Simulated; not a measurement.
Debugging a breakdown of dispersion, smearing and cutoff terms of LuF3, space group P-3m1 (unnamed code through its Python package).

The script, `terms_luf3.py`:
```python
'''Dispersion, smearing and cutoff parts of the energy of LuF3.'''

import dft


def main() -> None:
    system = (
        dft.Lattice.from_parameters(3.81589, 3.81589, 4.20719, alpha=90, beta=90, gamma=120)
        .space_group(164)
        .atom('Lu', (0.0, 0.0, 0.5))
        .atom('F', (1 / 3, 2 / 3, 0.60999))
        .atom('F', (0.0, 0.0, 0.0))
    )

    calculation = system.calculation().kpoints(6, 6, 5).occupations('fixed').pseudopotentials('hgh')
    with_term = calculation.functional('pbe', dispersion='d3bj').basis(340).cutoff_correction(590).run(threads=1).report
    without = calculation.functional('pbe').basis(340).run(threads=1).report
    finer = calculation.functional('pbe').basis(590).run(threads=1).report
    removed = dft.free_energy_without(with_term, dft.EnergyTerm.DISPERSION)
    print(f'dispersion term            {with_term["components"]["e_disp"]:.5f} eV')
    print(f'F less dispersion          {removed:.5f} eV, run without it {without["free_energy_ev"]:.5f} eV')
    print(f'F less smearing term       {dft.free_energy_without(without, dft.EnergyTerm.SMEARING):.5f} eV')
    print(f'estimated gain to 590 eV   {with_term["cutoff_correction"]["energy_ev"]:.5f} eV, found {finer["free_energy_ev"] - without["free_energy_ev"]:.5f} eV')


if __name__ == '__main__':
    main()
```

```console
$ python terms_luf3.py
Traceback (most recent call last):
  File "terms_luf3.py", line 27, in <module>
    main()
    ~~~~^^
  File "terms_luf3.py", line 15, in main
    calculation = system.calculation().kpoints(6, 6, 5).occupations('fixed').pseudopotentials('hgh')
  ...
dft.errors.InputError: .pseudopotentials('hgh'): not one of nc, nc_fr, paw, paw_fr, all_electron  [hamiltonian.pseudopotentials.kind]
```
(Library frames cut from the traceback.)

Why does it end like this?

The fault: that kind of potential isn't served. The change:

```diff
--- before
+++ after
@@ -14,3 +14,3 @@
 
-    calculation = system.calculation().kpoints(6, 6, 5).occupations('fixed').pseudopotentials('hgh')
+    calculation = system.calculation().kpoints(6, 6, 5).occupations('fixed')
     with_term = calculation.functional('pbe', dispersion='d3bj').basis(340).cutoff_correction(590).run(threads=1).report
```

After the fix:

```console
$ python terms_luf3.py
DeckWarning: basis.ecutwfc = 340 eV is below the records' recommended 420 eV, and the density's cutoff is lower with it unless basis.ecutrho_ratio is high enough to keep the records' density cutoff: compare with a run at a higher cutoff
dispersion term            -0.51378 eV
F less dispersion          -17164.46582 eV, run without it -17164.46582 eV
F less smearing term       -17164.46582 eV
estimated gain to 590 eV   -0.55287 eV, found -0.53505 eV
```
(Warnings from the package without file and line.)

Caveats:
- Absolute energies stand on the zero of these potentials, so only differences at equal settings mean something. A total without «per atom» is that of the cell as typed.
- The cutoff lies under the one recommended for these potentials in some of the runs.
- The structure comes from a database of computed cells and needn't be a stable or known phase.
- Finished in 5.2 s on 1 thread of Intel(R) Xeon(R) Platinum 8375C CPU @ 2.90GHz (Ice Lake), with other jobs on the host, peak memory 0.43 GiB.

(Lines on the test bed's own set-up are left out of the output.)
